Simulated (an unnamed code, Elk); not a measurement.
# What spin–orbit coupling does to the bands of AlP

```
Al P
1.0
     0.00000    2.72550    2.72550
     2.72550    0.00000    2.72550
     2.72550    2.72550    0.00000
Al P
1 1
Cartesian
  0.0000 0.0000 0.0000
  4.0882 4.0882 4.0882
```

Atom numbers follow the list: Al1, P2.

The cell is COD entry 9008831, as deposited and not checked against the literature; nothing was relaxed. It is an old determination, and later ones may differ.

Methods: DFT, PBE, all-electron APW+lo, Dirac cores, scalar-relativistic bands (Elk 11.2.3 with local patches); DFT, PBE, all-electron APW+lo, Dirac cores, scalar-relativistic bands with second-variational spin-orbit coupling (Elk 11.2.3 with local patches).

Settings: a Γ-centred 10×10×10 k mesh, Fermi–Dirac smearing of 0.0816 eV, R·Kmax = 8 on the mean sphere radius, lmax = 10, no spin polarisation; local orbitals for empty d or f shells were added to the species files; the unnamed code's LAPW agrees with Elk's plain run of this crystal within 0.15 eV in the gap (where the two part, Elk's levels and gaps are left out).

Levels between -8 and 5 eV, each run counted from its own valence-band top. Scalar levels are listed once for both spins; with the coupling every spinor state is counted. Levels near the edges of the range can cross them.

**Question.** At Γ (0.000, 0.000, 0.000) the scalar-relativistic levels are 0.00 (×3), 3.34, 4.57 (×3). What are they with spin–orbit coupling?

**Answer.** -0.06 (×2), 0.00 (×4), 3.32 (×2), 4.53 (×2), 4.56 (×4).

**Question.** At X (-0.500, -0.500, 0.000) the scalar-relativistic levels are -5.32, -2.11 (×2), 1.57, 2.47. What are they with spin–orbit coupling?

**Answer.** -5.34 (×2), -2.14 (×2), -2.12 (×2), 1.55 (×2), 2.45 (×2).

**Question.** At U (-0.375, -0.375, 0.250) the scalar-relativistic levels are -5.04, -3.44, -1.74, 2.43. What are they with spin–orbit coupling?

**Answer.** -5.06, -5.05, -3.46, -3.45, -1.76 (×2), 2.41 (×2).

**Question.** Without the coupling the gap is 1.57 eV, indirect from Γ to X (-0.5, -0.5, 0). And with it?

**Answer.** 1.55 eV, indirect from Γ to X (-0.5, -0.5, 0).

Wall times with 2 atoms in the input: unnamed code, 20 s on one thread (processor not recorded). Time covers all that its run computed. The unnamed code was a development build.
